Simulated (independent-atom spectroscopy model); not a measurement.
Calculated for a thin film: kinematic factor at the mean atomic weight, Rutherford cross section in the laboratory frame with L'Ecuyer screening, area = atoms × cross section. Energy loss, isotope splitting and nuclear resonances are left out, resolution is ideal, and atoms about as light as the ion give no peak. Conditions: 3 MeV ⁷Li ions, scattering angle 120°.

Task: Which composition gives this spectrum?

| energy (keV) | relative intensity |
| --- | --- |
| 722 | 42.4 |
| 1161 | 91.9 |
| 1926 | 100.0 |

In this model the signal per atom, relative to the largest, is 0.106 for the peak at 722, 0.230 for the peak at 1161, 1.00 for the peak at 1926.

A. Na₃Ti₆O₁₃
B. Na₂Ti₂O₅
C. Na₄TiO₄
D. NaTiO₂

Result: C. Assignments: 722 O, 1161 Na, 1926 Ti. Intensity over signal per atom gives O 42.4/0.106 ≈ 400, Na 91.9/0.230 ≈ 400, Ti 100.0/1.00 ≈ 100, in the ratio 4 : 4 : 1.
